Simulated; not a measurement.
VH₂: a run for the field gradients

```yaml
crystal:
  lattice:
    - [0.0, 2.1355, 2.1355]
    - [2.1355, 0.0, 2.1355]
    - [2.1355, 2.1355, 0.0]
  atoms:
    - { symbol: V, position: [0.0, 0.0, 0.0], spin: 3.0 }
    - { symbol: H, position: [0.25, 0.25, 0.25] }
    - { symbol: H, position: [0.75, 0.75, 0.75] }
magnetization:
  spin_polarized: true
kpoints:
  mp_grid: { grid: [11, 11, 11], kspacing: 0.3 }
scf:
  occupations: { method: fermi_dirac, width: 0.05 }
  max_iter: 100
hamiltonian:
  xc: pbe
  pseudopotentials: { kind: paw }
output:
  forces: true
  stress: true
  populations: true
  efg:
    quadrupole_moments_barn: { V: -0.052, H: 0.00285783 }
    contact_densities: true
```

```sh
dft run input.yaml --threads 1 --pin off --max-ram 2560MiB --backend cpu --events-out ev --progress --plain --runs-dir out
```

Q: What happens when this input is run?

A: The input was rejected before any iteration. The input holds both a mesh and a spacing. The program says:

```
Error: invalid value for `kpoints.mp_grid.kspacing`: mutually exclusive with `grid` — set one or the other
```

Against a sound input the change was `kpoints.mp_grid.kspacing`: not typed → 0.3; `scf.max_iter`: not typed → 100.
